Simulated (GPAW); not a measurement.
Runs of GPAW 26.7.0 on SiC (Moissanite 3C). The structure is cubic, space group F-43m (No. 216). The conventional cell has a = 4.358 Å, b = 4.358 Å, c = 4.358 Å, α = 90.00°, β = 90.00°, γ = 90.00°. Si (site symmetry -43m) has 4 C at 1.89 Å as nearest neighbours. C (site symmetry -43m) is surrounded by 4 Si at 1.89 Å. 

| task | level | potentials or basis | cell | k mesh | cutoff (eV) | smearing | maxiter | band path | band points | random start of the orbitals | eigensolver | mesh quality | gap on the mesh (eV) | pressure (GPa) |
| --- | --- | --- | --- | --- | --- | --- | --- | --- | --- | --- | --- | --- | --- | --- |
| band structure | mBEEF | GPAW PAW data sets (gpaw-data 1.2.1), pw | as given | 10 × 10 × 10 | 800 | fermi-dirac 0.05 eV | 150 | GXWKGLUWLK,UX | 80 | - | - | not flagged | 1.81 | (b) |
| single point | r2SCAN | GPAW PAW data sets (gpaw-data 1.2.1), pw | as given | 8 × 8 × 8 | 600 | fermi-dirac 0.05 eV | 80 | - | - | - | - | not flagged | (a) | 1.2 |
| electron localisation function | WC | PAW data sets generated in the run's folder for this functional, pw | as given | 6 × 6 × 6 | 680 | fermi-dirac 0.01 eV | 150 | - | - | yes | rmm-diis | coarse | 1.27 | 1.0 |
| single point | HSE03 | GPAW PAW data sets (gpaw-data 1.2.1), pw | as given | 5 × 5 × 5 | 600 | fermi-dirac 0.05 eV | 60 | - | - | - | - | coarse | 2.88 | - |
| single point | r2SCAN | GPAW PAW data sets (gpaw-data 1.2.1), pw | atoms moved at random, drawn with an rms of 0.05 Å | 8 × 8 × 8 | 600 | fermi-dirac 0.05 eV | 80 | - | - | - | - | not flagged | 1.40 | 1.8 |

Alike in all rows: no spin polarisation.

Problem. Estimate the missing entries.

Solution. (a) 1.74; (b) -0.4.

Caveats: some runs use coarse meshes; the PAW data sets were made with another functional, which shifts forces and pressure a little (some runs); the cutoff is short for stress and forces, so pressures can be off by a GPa or more (some runs); an odd mesh through Γ misses points on the zone boundary, where band edges often lie (some runs).

Runs at the PBE level aren't shown here.

Time and hardware: 5 timed runs behind this (inputs of 2 atoms) needed 4.7 s to 23 min of wall time each (median 94 s), on one thread of Arm Neoverse V1 or Arm Neoverse V2. Of these: r2SCAN single point (2 runs), 14 s to 2.5 min each; mBEEF band structure, 94 s; HSE03 single point, 23 min. This isn't a like-for-like benchmark. The hosts were shared, so the times are rough.
